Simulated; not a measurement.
All numbers below come from an electronic-structure code, DFT PBE, scalar-relativistic, plane waves, PAW. All cells share a 420 eV cutoff and Γ-centred k meshes spaced at most about 0.3 Å⁻¹ (about 0.25 or finer for metals, 2π included). No spin polarisation in the final relaxations.

These are static total energies at zero pressure. Lower structures may exist.

Question: Order these relaxed structures of WCl4 by energy, lowest first, with the energy over the lowest of them.
A.

```cif
data_structure
_symmetry_space_group_name_H-M 'C2/m'
_symmetry_Int_Tables_number 12
_cell_length_a 13.5016
_cell_length_b 6.5071
_cell_length_c 8.8112
_cell_angle_alpha 90.000
_cell_angle_beta 130.266
_cell_angle_gamma 90.000
_cell_volume 590.69
loop_
_atom_site_label
_atom_site_type_symbol
_atom_site_symmetry_multiplicity
_atom_site_Wyckoff_symbol
_atom_site_fract_x
_atom_site_fract_y
_atom_site_fract_z
_atom_site_occupancy
W1 W 4 g 0.00000 0.20460 0.00000 1
Cl1 Cl 4 i 0.34080 0.00000 0.84411 1
Cl2 Cl 4 i 0.30898 0.50000 0.81287 1
Cl3 Cl 8 j 0.99790 0.23780 0.73800 1
```

B.

```cif
data_structure
_symmetry_space_group_name_H-M 'P31m'
_symmetry_Int_Tables_number 157
_cell_length_a 6.8852
_cell_length_b 6.8852
_cell_length_c 6.6576
_cell_angle_alpha 90.000
_cell_angle_beta 90.000
_cell_angle_gamma 120.000
_cell_volume 273.32
loop_
_atom_site_label
_atom_site_type_symbol
_atom_site_symmetry_multiplicity
_atom_site_Wyckoff_symbol
_atom_site_fract_x
_atom_site_fract_y
_atom_site_fract_z
_atom_site_occupancy
W1 W 1 a 0.00000 0.00000 0.40322 1
Cl1 Cl 3 c 0.30592 0.00000 0.28881 1
Cl2 Cl 1 a 0.00000 0.00000 0.73989 1
```

C.

```cif
data_structure
_symmetry_space_group_name_H-M 'Pm-3m'
_symmetry_Int_Tables_number 221
_cell_length_a 4.7274
_cell_length_b 4.7274
_cell_length_c 4.7274
_cell_angle_alpha 90.000
_cell_angle_beta 90.000
_cell_angle_gamma 90.000
_cell_volume 105.65
loop_
_atom_site_label
_atom_site_type_symbol
_atom_site_symmetry_multiplicity
_atom_site_Wyckoff_symbol
_atom_site_fract_x
_atom_site_fract_y
_atom_site_fract_z
_atom_site_occupancy
W1 W 1 b 0.50000 0.50000 0.50000 1
Cl1 Cl 3 c 0.00000 0.50000 0.50000 1
Cl2 Cl 1 a 0.00000 0.00000 0.00000 1
```

Answer: A (0 meV/atom), B (300 meV/atom), C (696 meV/atom). Forms: A C2/m; B P31m; C Pm-3m. Counting Cl atoms around W (those within 1.25 times the shortest such distance or 1.15 times the sum of covalent radii): A has W 6; B has W 4; C has W 6.

No dispersion correction is applied, so the spacing and binding between layers, chains or molecules are poorly described (C2/m, P31m), and this can change margins and order among such cells. Spin–orbit coupling, which can matter for W, is left out. A magnetic state wasn't ruled out in cells without spin, among them P31m, Pm-3m. The C2/m cell at 29.5 Å³/atom was relaxed from a Materials Project cell. Cells relaxed within their symmetry can be saddle points. Some types were kept out of the candidates beforehand, so the set may lack a known form.

Cost: 3 of the runs behind this (PBE cell relaxation; inputs of 5 to 10 atoms) took 10 s to 2.5 min of wall time each, on one thread of Intel Xeon 6975P-C (Granite Rapids). Launch command: `dft run input.yaml --threads 1 --pin off --max-ram 2560MiB --backend cpu --events-out ev --progress --plain --runs-dir out`. The hosts were shared, so the times are rough. The program was a development build.
